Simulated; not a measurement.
# AlGaN2: clamped-ion strain scan

Theory: DFT LDA, scalar-relativistic, plane waves, PAW. Cutoff 420 eV, Γ-centred 12×12×6 k-points, Gaussian smearing of 0.05 eV. No spin polarisation. Energies are free energies at this smearing, counted from the undisturbed cell; pressure is positive in compression.

Reference structure (as given, not relaxed at this level; it stands at -5.0 GPa, and it needn't be the usual structure):

```
Al Ga N
1.0
     3.14528    0.00000    0.00000
    -1.57264    2.72389    0.00000
     0.00000    0.00000    5.09689
Al Ga N
1 1 2
Direct
  0.00000 0.00000 0.99926
  0.66667 0.33333 0.49717
  0.66667 0.33333 0.11180
  0.00000 0.00000 0.62816
```

The cell is strained by ε times the Voigt pattern (0, 0, 0, 0, 1, 0) (xx, yy, zz, yz, xz, xy; engineering shear) with fractional coordinates fixed.

```tsv
ε	ΔE (meV/atom)	stress summed along the pattern (GPa, tension positive)	pressure (GPa)	gap on the mesh (eV)
-0.1500	86.6	-17.18	-3.4	2.37
-0.0750	21.6	-8.64	-4.6	2.69
0.0000	0.0	0.00	-5.0	2.89
0.0375	?	4.32	-4.9	?
0.0937	33.8	10.78	-4.4	2.62
0.1125	48.7	12.93	-4.1	2.54
0.1312	?	?	-3.7	2.46
```

By symmetry 0.1500 repeats -0.1500, -0.1125 repeats 0.1125, 0.0750 repeats -0.0750, -0.0375 repeats 0.0375 in energy; the slope of the energy along the path changes sign there.

Q: Give the withheld values.

A: ΔE (meV/atom) at ε = 0.0375: 5.4; gap on the mesh (eV) at ε = 0.0375: 2.81; ΔE (meV/atom) at ε = 0.1312: 66.2; stress summed along the pattern (GPa, tension positive) at ε = 0.1312: 15.05.

Time and hardware: 7 of the runs behind this (LDA single point; inputs of 4 atoms) needed 1.8 to 93 s of wall time each (median 70 s), on 1 to 2 threads of AMD EPYC (Zen 3) or Intel Xeon 6975P-C (Granite Rapids). Launch command of the longest: `dft run input.yaml --threads 1 --pin off --max-ram 2560MiB --backend cpu --events-out ev --progress --plain --runs-dir out`. The hosts were shared with other jobs. The program was a development build.
